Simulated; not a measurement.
## Varying the input for Na2Te

The reference input for the program (plane-wave DFT with PAW):

```yaml
crystal:
  lattice:
    - [0.0, 3.657, 3.657]
    - [3.657, 0.0, 3.657]
    - [3.657, 3.657, 0.0]
  atoms:
    - { symbol: Na, position: [0.25, 0.25, 0.25] }
    - { symbol: Na, position: [0.75, 0.75, 0.75] }
    - { symbol: Te, position: [0.0, 0.0, 0.0] }
basis:
  ecutwfc: 420
kpoints:
  mp_grid: { grid: [4, 4, 4] }
hamiltonian:
  xc: pbe
scf:
  occupations: { method: gaussian, width: 0.1 }
output:
  forces: true
  stress: true
  eigenvalues: true
```

Command:

```bash
dft run input.yaml --threads 1 --pin off --max-ram 1331MiB --backend cpu --events-out ev --progress --plain --runs-dir out
```

The run converges in 6 SCF iterations on 8 irreducible k-points: pressure 0.16 GPa, gap on the sampled k-points 2.05 eV.

The inputs are trials, many of them unsound on purpose. Their numbers show the effect of the settings and aren't properties of the material. Each trial's input is given as a difference from the reference's; energies are extrapolated to zero smearing where there is one, and pressure is positive in compression. Charged cells sit in a uniform background, and their pressures hang on that convention.

Trial 1:

```diff
 basis:
+  ecutrho_ratio: 12
```

What happens?

The run converges in 6 SCF iterations on 8 irreducible k-points: the reference's energy to 0.01 meV per atom, pressure 0.16 GPa, gap on the sampled k-points 2.05 eV.

Trial 2:

```diff
 crystal:
   atoms:
-    - { symbol: Na, position: [0.75, 0.75, 0.75] }
+    - { symbol: Na, position: [0.75, 0.75, 0.75], spin: -5.0 }
 kpoints:
-  mp_grid: { grid: [4, 4, 4] }
+  mp_grid: { grid: [2, 2, 2], shift: [0.25, 0.25, 0.25] }
 scf:
+  lower_state_search: "off"
+  n_extra_bands: 30
 output:
+  populations: true
+magnetization:
+  spin_polarized: true
```

How does this run end?

The run converges in 13 SCF iterations on 4 irreducible k-points: energy 62.0 meV per atom above the reference, pressure 0.56 GPa, gap on the sampled k-points 2.53 eV, cell moment 0.00 μB. It warns that the starting moments were lost; that the mesh lowers the symmetry.

Trial 3:

```diff
-basis:
-  ecutwfc: 420
+basis: {}
 kpoints:
-  mp_grid: { grid: [4, 4, 4] }
+  mp_grid: { grid: [5, 5, 1] }
```

How does this run end?

The run converges in 7 SCF iterations on 9 irreducible k-points: energy 224 meV per atom above the reference, pressure 1.34 GPa, largest force 0.014 eV/Å, gap on the sampled k-points 1.95 eV. It warns that the mesh lowers the symmetry.

Trial 4:

```diff
 crystal:
+  symmetry: { detect: false }
 basis:
-  ecutwfc: 420
+  ecutwfc: 290
 kpoints:
-  mp_grid: { grid: [4, 4, 4] }
+  mp_grid: { grid: [1, 1, 1] }
 hamiltonian:
+  dispersion: d3bj
 scf:
+  mixing: { algorithm: broyden, ndim: 2 }
+  initial_density: { chi_scale: 0, normalization: atom }
+  convergence: { dr2_threshold: "1e-12 eV" }
+  max_iter: 53
```

What does the program give?

The run converges in 19 SCF iterations on 1 irreducible k-point: pressure 5.24 GPa, gap on the sampled k-points 1.56 eV. It warns that the cutoff lies under the recommended one, 420 eV for these potentials.

Trial 5:

```diff
-basis:
-  ecutwfc: 420
+basis: {}
 hamiltonian:
+  pseudopotentials: { kind: nc }
```

How does this run end?

The run converges in 7 SCF iterations on 8 irreducible k-points: at 1197 eV, the cutoff that these potentials take when none is typed, pressure 0.18 GPa, gap on the sampled k-points 2.05 eV.

Trial 6 (volume scaled):

```diff
 crystal:
   lattice:
-    - [0.0, 3.657, 3.657]
-    - [3.657, 0.0, 3.657]
-    - [3.657, 3.657, 0.0]
+    - [0.0, 4.1296425091, 4.1296425091]
+    - [4.1296425091, 0.0, 4.1296425091]
+    - [4.1296425091, 4.1296425091, 0.0]
+total_charge: 2
 kpoints:
-  mp_grid: { grid: [4, 4, 4] }
+  mp_grid: { grid: [1, 2, 1], shift: [0.5, 0.5, 0.5] }
+  band_path: { path: [VBM, CBM], npoints: 5 }
```

What does the program give?

The run converges in 15 SCF iterations on 1 irreducible k-point: pressure 1.98 GPa (with the neutralising background of the charged cell), largest force 0.235 eV/Å, no gap. It warns that the mesh lowers the symmetry.

Wall time of the runs with 3 atoms in the input: PBE+D3(BJ) single point, 2 s; PBE single point (6 runs), 2.7 to 29 s each. They ran on one thread (processor not recorded). Each time covers all that its run computed. The program was a development build.
